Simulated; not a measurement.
Runs of the program on CsO2. Symmetry: I4/mmm, No. 139, tetragonal system. Conventional cell: a = 4.477 Å, b = 4.477 Å, c = 7.350 Å, α = 90.00°, β = 90.00°, γ = 90.00°. Around Cs (site symmetry 4/mmm) lie 10 O at 3.08 to 3.22 Å. Around O (site symmetry 4mm) lie 1 O at 1.19 Å.

```tsv
screening (1/Å)	gap on the mesh (eV)	pressure (GPa)	largest force (eV/Å)
0.4	none	(b)	(a)
0.3	none	5.9	8.01
0.1	none	5.7	7.96
0.6	none	6.1	8.17
0.15	none	5.8	7.97
```

Alike in all rows: task single point; level HSE06 form with a typed share of exact exchange; potentials or basis built-in PAW; no spin polarisation; cell as given; k mesh 4 × 4 × 4; cutoff (eV) 420; smearing fermi-dirac 0.05 eV; the mesh is coarse, so values aren't converged.

Question: Fill in the values left out.

Answer: (a) 8.06; (b) 6.0.

Caveats: all runs use coarse meshes; an odd number of electrons without spin polarisation forces a metal; a magnetic or distorted state may lie lower; the PAW data sets come from PBE, with cores solved anew for the run's functional, which leaves a small shift of forces and pressure; the thresholds are loose for stress.

A k mesh can miss the band edges, and the runs leave out spin-orbit coupling on Cs.

A gap of «none» marks a metal or a gap under the smearing width.

Timing: 5 timed runs behind this (inputs of 3 atoms) took 23 to 26 s of wall time each (median 24 s), on 2 threads of Intel Xeon 6975P-C (Granite Rapids). Launch command: `dft run input.yaml --threads 2 --pin off --max-ram 5632MiB --backend cpu --events-out ev --progress --plain --runs-dir out`. The hosts were shared with other jobs. The program was a development build.
